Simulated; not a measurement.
CaMn2P2:

```
CELL_PARAMETERS angstrom
3.79455 0.00000 0.00000
-1.89728 3.28618 0.00000
0.00000 0.00000 6.78174
ATOMIC_POSITIONS crystal
Mn 0.66667 0.33333 0.38335
Mn 0.33333 0.66667 0.61665
Ca 0.00000 0.00000 0.00000
P 0.33333 0.66667 0.28199
P 0.66667 0.33333 0.71801
```

The cell is a database's computed one.

| Property | Result |
| --- | --- |
| Program | unnamed code |
| Task | relaxation of cell and atoms |
| Functional | RPBE |
| Dispersion | D4 |
| Potentials or basis | built-in PAW |
| Cutoff | 420 eV (not typed: the program's choice for these potentials) |
| k mesh | 8 × 8 × 4 |
| Occupations | fermi-dirac, width 0.05 eV |
| Spin | collinear spin, ferromagnetic start |
| Starting moments | [4.0, 4.0, 0.0, 0.0, 0.0] μB |

At the start: volume 16.91 Å³/atom.

Where does the relaxation end?

It ends after 7 steps and the volume is 16.31 Å³/atom (-3.6 %); space group P-3m1 (No. 164, to 0.05 Å); moment 3.78 μB per cell.

The path:
```csv
step,energy change (eV),largest force (eV/Å),volume (Å³)
1,0.0000,0.0408,84.57
2,-0.0231,0.1864,81.81
3,-0.0304,0.0343,81.56
4,-0.0306,0.0057,81.56
5,-0.0300,0.0058,81.56
6,-0.0300,0.0006,81.54
7,-0.0300,0.0006,81.54
```

Final structure:
```yaml
crystal:
  lattice:
    - [3.74270, 0.00000, 0.00000]
    - [-1.87135, 3.24127, 0.00000]
    - [0.00000, 0.00000, 6.72174]
  atoms:
    - { symbol: Mn, position: [0.66667, 0.33333, 0.38390] }
    - { symbol: Mn, position: [0.33333, 0.66667, 0.61610] }
    - { symbol: Ca, position: [0.00000, 0.00000, 0.00000] }
    - { symbol: P, position: [0.33333, 0.66667, 0.28031] }
    - { symbol: P, position: [0.66667, 0.33333, 0.71969] }
```

Caveat: the plane-wave basis is chosen anew once the cell has moved, so the energies of steps on either side of that aren't comparable; only a ferromagnetic start was run, and an antiferromagnetic order may lie lower in energy; the PAW data sets come from PBE, with cores solved anew for the run's functional, which leaves a small shift of forces and pressure.

Run time: the RPBE+D4 cell relaxation behind this (5 atoms in its input) took 1.7 min (wall time) on 2 threads of Intel Xeon at 2.5 GHz (Skylake/Cascade Lake), with a peak memory of 0.52 GiB. The command was `dft run input.yaml --threads 2 --pin off --max-ram 5632MiB --backend cpu --events-out ev --progress --plain --runs-dir out`. The host was shared with other jobs. The program was a development build.
